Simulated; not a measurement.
**Turning moments in Ni**

The cell (4 atoms) is Ni as a measured crystal structure (space group Fm-3m, four primitive cells). Source: COD entry 4320498; it may be a high-temperature, high-pressure or metastable form.

```
Ni
1.0
     3.53336    0.00000    0.00000
     0.00000    3.53336    0.00000
     0.00000    0.00000    3.53336
Ni
4
Direct
  0.00000 0.00000 0.00000
  0.00000 0.50000 0.50000
  0.50000 0.00000 0.50000
  0.50000 0.50000 0.00000
```

Site labels below count the atoms in this order, from 1.

Level of theory: DFT, PBE, PAW, plane waves, scalar-relativistic.

```
Plane-wave cutoff : 420 eV
k-point mesh      : 5×5×5 (Γ-centred)
Occupations       : Fermi–Dirac smearing, 0.1 eV
```

The total moment includes the space between the atomic spheres.

The mesh is too coarse to rank close states of a metal with certainty: differences of some tens of meV/atom may change, at times in sign.

Spins are non-collinear (locally collinear form of the functional); moments are vectors (x, y, z) in μB. Without spin–orbit coupling a common rotation of all moments costs nothing, so only their relative directions matter.

A converged state need not be the lowest one of the cell; “lowest” counts the 10 runs made.

The run was started with:
```sh
dft run input.yaml --threads 4 --pin off --max-ram 9216MiB --backend cpu --events-out ev --progress --plain --runs-dir out
```

Machine: 4 threads of Arm Neoverse V1, with other jobs on the host.

A converged run took 4.2 to 360 s.

(1) Start Ni1 (0.95, 1.23, 1.26), Ni2 (0.64, -0.20, 1.89), Ni3 (-0.06, 2.00, -0.04), Ni4 (0.28, 0.30, -1.96); moments in random directions, preconditioner LDOS. What happens?

(2) Start Ni1 (0.00, 0.00, 2.00), Ni2 (0.00, 0.00, 2.00), Ni3 (0.00, 0.00, 2.00), Ni4 (0.00, 0.00, 2.00); parallel moments along z. What happens?

(3) Start Ni1 (0.00, 0.00, 2.00), Ni2 (0.00, 0.00, -2.00), Ni3 (0.00, 0.00, -2.00), Ni4 (0.00, 0.00, 2.00); opposed moments +--+ along z. What happens?

## Answers

(1) It converges in 89 iterations: sizes Ni1 0.73, Ni2 0.73, Ni3 0.73, Ni4 0.73 μB (all parallel), net moment 2.75 μB, no gap; the program warns that the starting moments weren't kept; 0.6 meV/atom above the lowest of 10 converged runs.

(2) It converges in 15 iterations: sizes Ni1 0.73, Ni2 0.73, Ni3 0.73, Ni4 0.73 μB (all parallel), net moment 2.75 μB, no gap; none of the 10 converged runs lies measurably lower.

(3) It converges in 20 iterations: no moments; the program warns that the starting moments weren't kept; 40.5 meV/atom above the lowest of 10 converged runs.
